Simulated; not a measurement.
The system is MnS.

```
CELL_PARAMETERS angstrom
0.00000 2.47346 2.47346
2.47346 0.00000 2.47346
2.47346 2.47346 0.00000
ATOMIC_POSITIONS crystal
Mn 0.00000 0.00000 0.00000
S 0.75000 0.75000 0.75000
```

The cell is a database's computed one.

| Quantity | Value |
| --- | --- |
| Program | unnamed code |
| Task | relaxation of cell and atoms |
| Functional | PBEsol |
| Potentials or basis | built-in PAW |
| Cutoff | 420 eV (not typed: the program's choice for these potentials) |
| k mesh | 9 × 9 × 9 |
| Occupations | fermi-dirac, width 0.05 eV |
| Spin | collinear spin, ferromagnetic start |
| Starting moments | [4.0, 0.0] μB |
| Hubbard terms | Mn d U = 8 eV |

At the start: volume 15.13 Å³/atom.

Q: How do energy, volume and symmetry change on relaxing?

A: It ends after 11 steps and the volume is 23.68 Å³/atom (+56.5 %); space group F-43m (No. 216, to 0.05 Å); moment 5.00 μB per cell.

Step by step:
```csv
step,energy change (eV),largest force (eV/Å),volume (Å³)
1,0.0000,0.0000,30.27
2,-1.4460,0.0000,34.91
3,-2.1863,0.0000,40.01
4,-2.4029,0.0000,44.32
5,-2.4159,0.0000,45.65
6,-2.4160,0.0000,45.79
7,-2.4725,0.0000,45.79
8,-2.4820,0.0000,46.94
9,-2.4826,0.0000,47.36
10,-2.4829,0.0000,47.36
11,-2.4829,0.0000,47.36
```

Final structure:
```xyz
2
Lattice="0.0000 2.8716 2.8716 2.8716 0.0000 2.8716 2.8716 2.8716 0.0000" Properties=species:S:1:pos:R:3 pbc="T T T"
Mn    0.0000    0.0000    0.0000
S     4.3074    4.3074    4.3074
```

Caveat: the magnetic or orbital state may not be the lowest; the electronic state changed during the relaxation; the volume moved by over 15 %; the plane-wave basis is chosen anew once the cell has moved, so the energies of steps on either side of that aren't comparable; a cell with one magnetic atom can't hold antiferromagnetic order, which such compounds often take; the PAW data sets come from PBE, with cores solved anew for the run's functional, which leaves a small shift of forces and pressure.

Time and hardware: the PBEsol+U cell relaxation behind this (2 atoms in its input) took 33 s of wall time on 2 threads of Arm Neoverse V1, with a peak memory of 0.39 GiB. Launch command: `dft run input.yaml --threads 2 --pin off --max-ram 5632MiB --backend cpu --events-out ev --progress --plain --runs-dir out`. The host was shared with other jobs. The program was a development build.
